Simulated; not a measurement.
ZnCdSe2: enthalpy under pressure, worked through

All numbers below come from DFT PBEsol, scalar-relativistic, plane waves, PAW. Settings: 420 eV cutoff, 12×12×6 k-mesh, Gaussian smearing of 0.02 eV, no spin polarisation.

The relaxed crystal:

```xyz
4
Lattice="4.1249 0.0000 0.0000 -2.0624 3.5722 0.0000 0.0000 0.0000 6.8300" Properties=species:S:1:pos:R:3 pbc="T T T"
Zn    0.0000    0.0000    0.0080
Cd    2.0624    1.1907    3.3702
Se    2.0624    1.1907    0.7462
Se    0.0000    0.0000    4.3993
```

Cell and atoms were relaxed at each target pressure within the start's symmetry (P3m1), at zero temperature; other phases can be more stable under pressure. H = E + PV with P the target; E is the free energy at the smearing used, whose derivative the pressure is, per atom and counted from zero pressure.

| P (GPa) | V (Å³/atom) | E − E0 (meV) | H − H0 (meV) |
| --- | --- | --- | --- |
| 0 | 25.160 | 0.0 | 0.0 |
| 1 | 24.719 | 1.3 | 155.6 |
| 4 | 23.638 | 17.8 | 607.9 |
| 12 | 21.593 | 116.1 | 1733.3 |

Problem. Thermodynamics gives dH/dP = V along a relaxed path. Integrate V over P by the trapezoid rule and compare with the computed enthalpies.

Solution. With 1 eV/Å³ = 160.22 GPa, each step adds the mean volume times ΔP / 160.22:
```tsv
P (GPa)	∫V dP (meV)	H − H0 (meV)	difference (meV)
1	155.7	155.6	0.1
4	608.4	607.9	0.5
12	1737.6	1733.3	4.3
```

V(P) curves upward, so the trapezoid rule runs high; integrating a smooth curve through the same points puts that excess at about 3.9 meV at 12 GPa, against the 4.3 meV found.

Problem. At 12 GPa, how much of the enthalpy change is stored energy and how much is the PV term?

Solution. E rises by 116 meV/atom and PV is 12 × 21.593 / 160.22 = 1617 meV/atom, so PV makes 93 % of ΔH. So between rival structures at high pressure a small difference in volume can outweigh the difference in energy: 1 % of this volume is worth 16.2 meV/atom at this pressure.

Problem. What bulk modulus do the lowest pressures give, and how is the compression shared among the axes?

Solution. From the pressures that the runs reached, -1.00 GPa (25.622 Å³) and 1.00 GPa (24.719 Å³), B = −ΔP/Δln V = 2.00 / 0.0359 = 56 GPa, a mean over that range. The linear compressibilities −Δln(length)/ΔP are 6.52 along a, 6.52 along b, 4.85 along c (in TPa⁻¹). With fixed angles they add up to 1/B: 17.88 against 17.88. Softest: a and b, at 36 % of the volume change per axis.

Problem. The gap is 0.616 eV at -1.00 GPa and 0.693 eV at 1.00 GPa. What pressure coefficient and volume deformation potential follow?

Solution. dE_g/dP = 38.2 meV/GPa, and a_V = dE_g/d ln V = −B dE_g/dP = -2.13 eV. If the edges move to other points of the zone within the range, this is a mean of two slopes. Gaps are Kohn–Sham gaps over the whole zone.

Cost: 5 runs of about 26 core-minutes in all, on Arm Neoverse N1 (shared hosts).